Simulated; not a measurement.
## A point defect in Li2O

These are results of DFT PBE, scalar-relativistic, plane waves, PAW, not measurements. (420 eV cutoff, 2×2×2 k-mesh, shifted by half a step, Gaussian smearing of 0.01 eV, collinear spin in charge +1, -1 alone)

Host crystal, relaxed:

```
Li O
1.0
     0.00000    2.31310    2.31310
     2.31310    0.00000    2.31310
     2.31310    2.31310    0.00000
Li O
2 1
Direct
  0.75000 0.75000 0.75000
  0.25000 0.25000 0.25000
  0.00000 0.00000 0.00000
```

Supercell of 48 atoms, rows in host cell vectors: -1 -1 3; -1 -1 -1; 3 -1 -1. Atoms relax at the host's cell, keeping the symmetry that the supercell leaves at the site. The cell is small, so energies carry finite-size errors of tenths of an eV. The host's Kohn–Sham gap is 4.98 eV. Atoms are taken from and returned to the elements' standard states. Charged cells are corrected for image charges with the computed static dielectric tensor (mean 7.8) and aligned with the host's potential at far atoms (alignment terms reach 0.82 eV; the program doubts the alignment in some charges, where it is up to 0.82 eV). No band-filling term is added, and the Fermi level counts from the host's valence band top.

The defect is a foreign atom on a Li site at (0.750, 0.750, 0.750) of the host cell.

```tsv
charge	E_f at the valence band top (eV)	over the neutral state (eV)	moment (μB)	largest move (Å)	atoms near the site
+1	4.34	0.17	1.00	0.19	4 O at 2.19 Å, 6 Li at 2.44 Å
0	4.17	0.00	0.00	0.24	4 O at 2.25 Å, 6 Li at 2.41 Å
-1	8.52	4.35	1.00	0.36	4 O at 2.36 Å, 6 Li at 2.39 Å
```

Among the charges computed the stable one is 0 at the valence band top, changing to -1 at 4.35 eV. In charge +1 the extra carrier would gain by moving to a band edge of the host, so it isn't bound in the gap. In charge +1 the cell has partly filled bands: a level of the defect may be part filled, the carrier may sit in the host's bands, or levels may cross between the k points, so transitions that involve it are doubtful. Without the alignment that the program doubts, the level (+1/0) would lie at 0.59 eV, inside the gap, so these runs don't decide whether the defect changes charge there. Without the alignment that the program doubts, the level (0/-1) would lie at 5.17 eV, outside the gap, so these runs don't decide whether the defect changes charge there.

**Question.** Which element is it? Judge by the nearest distance in charge 0 and covalent radii.
A. Cu
B. Cs
C. Ag
D. S
E. Ga

**Answer.** C. The nearest neighbour is O at 2.25 Å, and the summed covalent radii with O are 2.11 Å for Ag, 3.10 Å for Cs, 1.98 Å for Cu, 1.88 Å for Ga, 1.71 Å for S, so Ag fits best. Bonds can miss such sums by a tenth of an ångström or more.

Time and hardware: 7 of the runs behind this took 3.3 s to 1.9 min of wall time each (median 39 s), on 1 to 4 threads of Arm Neoverse V1 (where recorded). Among them: PBE single point, 5.1 s on 4 threads; PBE relaxation (3 runs), 39 s to 1.9 min each on 4 threads. Launch command of the longest: `dft run input.yaml --threads 4 --pin off --max-ram 6144MiB --backend cpu --events-out ev --progress --plain --runs-dir out`. The times give a sense of scale, and aren't a controlled comparison. Some machines were shared with other jobs. The program was a development build.
